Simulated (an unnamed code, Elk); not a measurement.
# Density of states of K2S

Space group Fm-3m (No. 225). a = 7.391 Å, b = 7.391 Å, c = 7.391 Å, α = 90.00°, β = 90.00°, γ = 90.00°
```
atom  site  symmetry       x       y       z
   K    8c      -43m  0.2500  0.7500  0.7500
   S    4a      m-3m  0.0000  0.0000  0.0000
```

The runs use the primitive cell with vectors (0.000, 3.696, 3.696), (3.696, 0.000, 3.696), (3.696, 3.696, 0.000) Å, to which the k mesh refers.

The cell is COD entry 1011375, as deposited and not checked against the literature; nothing was relaxed.

Computed with DFT, PBE, all-electron APW+lo, Dirac cores, scalar-relativistic bands (Elk 11.2.3 with local patches).

Settings: a Γ-centred 7×7×7 k mesh, Fermi–Dirac smearing of 0.0272 eV, R·Kmax = 8 on the mean sphere radius, lmax = 10, no spin polarisation; local orbitals for empty d or f shells were added to the species files; the unnamed code's LAPW agrees with Elk's plain run of this crystal within 0.15 eV in the gap (where the two part, Elk's levels and gaps are left out).

States per eV and cell, averaged over 0.6 eV, from -12.6 to 6.8 eV, with energies (bin centres) from the valence-band top; empty bins are left out. The partial columns, the largest 5 alone, are parts inside the muffin-tin spheres by angular momentum, or the part between the spheres (interstitial), summed over atoms of an element.

```tsv
E (eV)	total	interstitial	K p	S p	S s	K d
-12.4	10.36	0.77	9.57	0.00	0.02	0.00
-9.5	2.59	0.56	0.11	0.00	1.91	0.00
-9.0	0.87	0.19	0.04	0.00	0.64	0.00
-0.9	1.39	0.71	0.02	0.62	0.00	0.01
-0.3	7.04	3.26	0.13	3.50	0.00	0.10
0.3	1.94	0.85	0.04	1.02	0.00	0.03
2.6	0.04	0.03	0.00	0.00	0.00	0.00
3.2	0.25	0.20	0.00	0.02	0.01	0.00
3.8	2.15	1.72	0.06	0.13	0.03	0.14
4.3	1.01	0.79	0.03	0.08	0.01	0.07
4.9	0.49	0.36	0.01	0.01	0.01	0.07
5.5	3.90	2.72	0.06	0.12	0.06	0.67
6.1	4.03	2.71	0.08	0.19	0.01	0.82
6.6	2.14	1.40	0.05	0.06	0.01	0.54
```

(1) Which of the resolved shells contributes most in the top eV of the valence band?

Results:

(1) S p, with 49 % of all states there; K p follows with 2 %.

Wall times with 3 atoms in the input: unnamed code, 19 s on one thread of Arm Neoverse V2. Time covers all that its run computed. The hosts were shared, so the times are rough. The unnamed code was a development build.
